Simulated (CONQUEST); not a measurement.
The system is BaIBr.

```
Ba I Br
1.0
     5.12429    0.00000    0.00000
     0.00000    8.81446    0.00000
     0.00000    0.00000   10.19168
Ba I Br
4 4 4
Direct
  0.25000 0.22882 0.87514
  0.75000 0.77118 0.12486
  0.75000 0.27118 0.37514
  0.25000 0.72882 0.62486
  0.25000 0.97161 0.33178
  0.75000 0.02839 0.66822
  0.75000 0.52839 0.83178
  0.25000 0.47161 0.16822
  0.25000 0.35647 0.56669
  0.75000 0.64353 0.43331
  0.75000 0.14353 0.06669
  0.25000 0.85647 0.93331
```

The cell comes from a database or a generator and needn't be the stable form of this composition.

```yaml
Program: CONQUEST 1.3
Task: single point
Functional: PBE
Potentials_or_basis: PseudoDojo NC PBE, DZP, grid cutoff 120 Ha
k_mesh: 5 × 3 × 3
Occupations: fermi-dirac, width 0.05 eV
Spin: no spin polarisation
```

On this cell: pressure 0.3 GPa; largest force 0.018 eV/Å; band gap on the k mesh 3.49 eV, direct.

The same run follows on a disturbed copy (atoms moved at random, drawn with an rms of 0.05 Å):

```
Ba I Br
1.0
     5.12429    0.00000    0.00000
     0.00000    8.81446    0.00000
     0.00000    0.00000   10.19168
Ba I Br
4 4 4
Direct
  0.24641 0.23160 0.87918
  0.75954 0.76715 0.12298
  0.75530 0.26384 0.37091
  0.25273 0.72299 0.62465
  0.25018 0.97620 0.33125
  0.74757 0.03358 0.67134
  0.74089 0.53178 0.82898
  0.25352 0.47160 0.17160
  0.24730 0.35779 0.56498
  0.75486 0.63952 0.43090
  0.73902 0.13764 0.07166
  0.25084 0.86505 0.93561
```

Q: What changes?

A: The energy moves by +4.8 meV/atom; pressure 0.4 GPa; largest force 0.317 eV/Å; band gap on the k mesh 3.45 eV, direct.

Forces on the atoms (eV/Å):
```
Ba  -0.066  0.007 -0.100
Ba  -0.102  0.041  0.041
Ba  -0.077  0.150  0.269
Ba  -0.025  0.243 -0.032
I    0.014 -0.178  0.048
I    0.013 -0.084 -0.016
I    0.083 -0.038  0.076
I   -0.012 -0.012 -0.097
Br   0.064 -0.098  0.065
Br  -0.046  0.059  0.021
Br   0.135  0.118 -0.195
Br   0.026 -0.216 -0.082
```

Stress tensor (GPa, compression positive):
```
 0.45  0.00  0.03
 0.00  0.49 -0.02
 0.03 -0.02  0.27
```

Caveats: spin-orbit coupling is left out, which moves the levels of the heavy elements; an odd mesh through Γ misses points on the zone boundary, where band edges often lie; the basis of atomic orbitals isn't converged, which shifts pressures, moduli and gaps.

Run times: two timed runs behind this (PBE single point) needed 1.8 min of wall time each, on one thread of Intel Xeon Platinum 8375C (Ice Lake). Launch command: `OMP_NUM_THREADS=1 Conquest`. The hosts were shared with other jobs, which can slow a run.
